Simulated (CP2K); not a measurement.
# Ni under changes of volume

One of the cells (10.492 Å³/atom); the others are scaled copies at fixed shape and fractional positions:

```
Ni
1.0
     2.45730    0.00000    0.00000
     1.22865    2.12808    0.00000
     1.22865    0.70936    2.00638
Ni
1
Direct
  0.00000 0.00000 0.00000
```

| Item | Value |
| --- | --- |
| Program | CP2K 2026.2 |
| Functional | PBEsol |
| Potentials or basis | GTH_POTENTIALS Ni GTH-PBE-q18; TZVP-MOLOPT-SR-GTH basis |
| Density cutoff | 8163 eV |
| k mesh | 13 × 13 × 13 |
| Occupations | fermi-dirac, width 0.05 eV |
| Spin | collinear spin, ferromagnetic start |
| Starting moments | [1.0] μB |

| volume (Å³/atom) | energy over the lowest point (meV/atom) | pressure (GPa) |
| --- | --- | --- |
| 9.862 | 22.63 | 14.0 |
| 10.072 | 8.51 | 8.0 |
| 10.282 | 1.83 | 2.6 |
| 10.492 | 0.00 | -2.1 |
| 10.702 | 5.70 | -6.3 |
| 10.912 | 16.62 | -10.0 |
| 11.122 | ? | ? |

Question: What does the run at 11.122 Å³/atom give?

Answer: Energy over the lowest point 32.19 meV/atom; pressure -13.4 GPa.

Worked out: A Birch-Murnaghan fit of order 3 (a polynomial in V^(-2/3)) to the other rows has its minimum at 10.42 Å³/atom with B0 = V·E''(V) = 236 GPa (rough, since the energies scatter). It gives 33.51 meV/atom at 11.122 Å³/atom, against the run's 32.19, and -dE/dV = -15.0 GPa, against -13.4.

Energies are extrapolated to zero smearing.

Caveats: the potentials were made for another functional, which shifts forces and pressure; the basis of atomic orbitals isn't converged, which shifts pressures, moduli and gaps.

Time and hardware: 7 timed runs behind this (PBEsol single point) needed 75 s to 2.4 min of wall time each (median 83 s), on one thread of AMD EPYC 9R45 (Zen 5). Launch command: `OMP_NUM_THREADS=1 cp2k.psmp -i ni_eos.inp -o ni_eos.out`. The hosts were shared with other jobs.
